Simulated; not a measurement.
YSe:

```
CELL_PARAMETERS angstrom
0.00000 2.85150 2.85150
2.85150 0.00000 2.85150
2.85150 2.85150 0.00000
ATOMIC_POSITIONS crystal
Y 0.50000 0.50000 0.50000
Se 0.00000 0.00000 0.00000
```

* Program: an electronic-structure code
* Task: single point
* Functional: PBE
* Potentials or basis: all-electron LAPW, scalar-relativistic
* Cutoff: 201 eV (chosen from the basis error)
* Basis error allowed: 0.001 eV/atom
* k mesh: 8 × 8 × 8
* Occupations: fermi-dirac, width 0.05 eV
* Spin: no spin polarisation

On this cell: pressure 3.1 GPa; largest force zero by symmetry; band gap on the k mesh none (metal or under the smearing width).

The same run follows on a disturbed copy (atoms moved at random, drawn with an rms of 0.05 Å):

```
Y Se
1.0
     0.00000    2.85150    2.85150
     2.85150    0.00000    2.85150
     2.85150    2.85150    0.00000
Y Se
1 1
Cartesian
  2.8639 2.8707 2.8731
  0.0629 0.0015 0.0346
```

Q: What changes?

A: The energy (extrapolated to zero smearing) moves by +5.4 meV/atom; pressure 3.2 GPa; largest force 0.388 eV/Å; band gap on the k mesh none (metal or under the smearing width).

Forces on the atoms (eV/Å):
```
Y    0.356 -0.124  0.091
Se  -0.356  0.124 -0.091
```

Stress tensor (GPa, compression positive):
```
 3.37  0.03 -0.02
 0.03  3.09  0.01
-0.02  0.01  3.07
```

Of two timed runs behind this (PBE single point; inputs of 2 atoms), the shorter needed 6.5 s of wall time and the longer 69 s, on one thread of Intel Xeon Platinum 8488C (Sapphire Rapids). Launch command: `dft run input.yaml --threads 1 --pin off --max-ram 2560MiB --backend cpu --events-out ev --progress --plain --runs-dir out`. The hosts were shared with other jobs. The program was a development build.
